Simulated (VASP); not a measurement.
Write the native input for VASP 6.6.1 that does the following.

```yaml
Task: evGW0 quasiparticle levels
Functional: PBEsol
Potentials_or_basis: VASP PAW PBE potentials, release 64 (Se_GW, K_sv_GW)
Cutoff: 500 eV
k_mesh: 3 × 3 × 3
Occupations: gaussian, width 0.01 eV
Spin: no spin polarisation
Cutoff_of_the_response_function: 150
Frequency_points: 64
Empty_bands: 699
GW_scheme: evGW0
GW_iterations: 4
Further_INCAR_settings: ALGO = EVGW0; EDIFF = 1e-08; NBANDS = 711
```

Crystal: K2Se.

```
Se K
1.0
     0.00000    3.83800    3.83800
     3.83800    0.00000    3.83800
     3.83800    3.83800    0.00000
Se K
1 2
Direct
  0.00000 0.00000 0.00000
  0.75000 0.75000 0.75000
  0.25000 0.25000 0.25000
```

These files were run (other wordings do the same):

POSCAR

```
K2Se
1.0
    0.0000000000      3.8380000000      3.8380000000
    3.8380000000      0.0000000000      3.8380000000
    3.8380000000      3.8380000000      0.0000000000
Se K
1 2
Direct
    0.0000000000      0.0000000000      0.0000000000
    0.7500000000      0.7500000000      0.7500000000
    0.2500000000      0.2500000000      0.2500000000
```

INCAR.step1

```
PREC = Accurate
ENCUT = 500
EDIFF = 1E-8
ISMEAR = 0
SIGMA = 0.01
LREAL = F
LASPH = T
NELM = 100
ALGO = Normal
LWAVE = T
LCHARG = F
GGA = PS
```

INCAR.step2

```
PREC = Accurate
ENCUT = 500
EDIFF = 1E-8
ISMEAR = 0
SIGMA = 0.01
LREAL = F
LASPH = T
NELM = 1
ALGO = Exact
LWAVE = T
LCHARG = F
GGA = PS
NBANDS = 711
LOPTICS = T
ISTART = 1
```

INCAR.step3

```
PREC = Accurate
ENCUT = 500
EDIFF = 1E-8
ISMEAR = 0
SIGMA = 0.01
LREAL = F
LASPH = T
ALGO = EVGW0
LWAVE = F
LCHARG = F
GGA = PS
NELMGW = 4
NBANDS = 711
ENCUTGW = 150
NOMEGA = 64
PRECFOCK = Fast
ISTART = 1
NBANDSGW = 20
```

KPOINTS

```
regular mesh
0
Gamma
  3 3 3
```

Potentials or basis: VASP PAW PBE potentials, release 64 (Se_GW, K_sv_GW).

Run with:

```console
$ cat potpaw_PBE.64/Se_GW/POTCAR potpaw_PBE.64/K_sv_GW/POTCAR > POTCAR
$ cp INCAR.step1 INCAR
$ mpirun -np 1 vasp_std > vasp.out
$ cp INCAR.step2 INCAR
$ mpirun -np 1 vasp_std > vasp.out
$ cp INCAR.step3 INCAR
$ mpirun -np 1 vasp_std > vasp.out
```

Results of the run:

```
Band gap on the k mesh, mean-field level : 2.07 eV, indirect (least direct gap 2.19 eV)
Quasiparticle gap                        : 4.11 eV
Least direct quasiparticle gap           : 4.21 eV
```

Caveat: the k mesh is coarse (spacing up to 0.47 Å⁻¹), so the values aren't converged; bands, screening cutoff and mesh are small and nothing is extrapolated, so the quasiparticle values aren't converged; an odd mesh through Γ misses points on the zone boundary, where band edges often lie.

Wall time 33 min on 1 thread of Intel(R) Xeon(R) Platinum 8488C (Sapphire Rapids), with other jobs on the host, peak memory 1.5 GiB.
